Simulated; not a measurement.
# Does relaxation matter for the field gradients of LuPO₄?

Start: an entry of the Crystallography Open Database (COD) (listed for 873 K).

Space group I4_1/amd:1 (No. 141); a = 6.8132, c = 5.9814 Å.

| site | Wyckoff | site symmetry | x | y | z |
| --- | --- | --- | --- | --- | --- |
| Lu | 4a | -4m2 | 0.0000 | 0.5000 | 0.2500 |
| P | 4b | -4m2 | 0.0000 | 0.0000 | 0.5000 |
| O | 16h | .m. | 0.0000 | 0.1772 | 0.3425 |

One atom of each set is listed; the run and its k-mesh use a cell of 12 atoms with edges of 5.67, 5.67, 5.67 Å.

Computed with an electronic-structure code: DFT, PBE, plane waves and PAW (field gradients read without the response of the frozen cores, which leaves them typically 4 to 6 % off), scalar-relativistic, 420 eV cutoff, Γ-centred 5×5×5 k-points, Fermi–Dirac smearing 0.02 eV.

The largest force at the start is 1.1 eV/Å. Relaxing the ions at fixed cell moves them by 0.032 Å at most (atom 12, O) and 0.026 Å rms.

```
site  moved (Å)                  first shell before                   first shell after  V_zz before (10²¹ V/m²)  η before
  Lu      0.000                  8 O at 2.27–2.38 Å                  8 O at 2.26–2.35 Å                    -2.04      0.00
   P      0.000                       4 O at 1.53 Å                       4 O at 1.55 Å                    -0.53      0.00
   O      0.032  1 P at 1.53 Å, 2 Lu at 2.27–2.38 Å  1 P at 1.55 Å, 2 Lu at 2.26–2.35 Å                     9.05      0.29
```

Question: How do the gradients change?

Answer: 

| site | V_zz after | η after | change of V_zz |
| --- | --- | --- | --- |
| Lu | -3.47 | 0.00 | -1.43 |
| P | -0.82 | 0.00 | -0.29 |
| O | 9.58 | 0.21 | +0.53 |

The largest change of V_zz is on Lu, from -2.04 to -3.47. In per cent, |V_zz| changes by +70 on Lu, +53 on P, +6 on O (all sites that start above 0.5).

Without spin–orbit coupling the gradients at and beside Lu can be off by some per cent, at some sites by more.

Of two timed runs behind this (inputs of 12 atoms), the shorter took 12 s of wall time and the longer 41 s, on one thread of Intel Xeon Platinum 8488C (Sapphire Rapids). Launch command: `dft run input.yaml --threads 1 --pin off --max-ram 3072MiB --backend cpu --events-out ev --progress --plain --runs-dir out`. The hosts were shared, so the times are rough. The program was a development build.
